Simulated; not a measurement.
## Lu: the effect of target pressure

Lu:

```xyz
2
Lattice="3.5031 0.0000 0.0000 -1.7515 3.0338 0.0000 0.0000 0.0000 5.5509" Properties=species:S:1:pos:R:3 pbc="T T T"
Lu    1.7516    1.0113    4.1632
Lu    0.0000    2.0225    1.3877
```

Alike in all runs:

- Program: an electronic-structure code
- Task: relaxation of cell and atoms
- Functional: PBEsol
- Potentials or basis: all-electron LAPW, scalar-relativistic
- Basis error allowed: 0.001 eV/atom
- k mesh: 9 × 9 × 5
- Occupations: fermi-dirac, width 0.05 eV
- Spin: no spin polarisation

Each run relaxes the cell or the atoms first.

| target pressure | relaxed volume (Å³/atom) |
| --- | --- |
| 0 GPa | ? |
| 5 GPa | 25.22 |
| 10 GPa | 23.47 |
| 20 GPa | 21.04 |
| 30 GPa | 19.41 |

What does the run with target pressure 0 GPa give?

Relaxed volume 27.52 Å³/atom.

Worked out: In Murnaghan's law V^(-B') rises as a straight line in P. The other rows fit best with B' = 3.1, V0 = 27.68 Å³/atom and B0 = 46 GPa, which gives 27.68 Å³/atom at 0 GPa, against the run's 27.52.

Caveats: the volume moved by over 15 % (some runs).

Time and hardware: 5 timed runs behind this (PBEsol cell relaxation; inputs of 2 atoms) needed 45 to 75 s of wall time each (median 58 s), on one thread of Arm Neoverse V1. The hosts were shared, so the times are rough. The program was a development build.
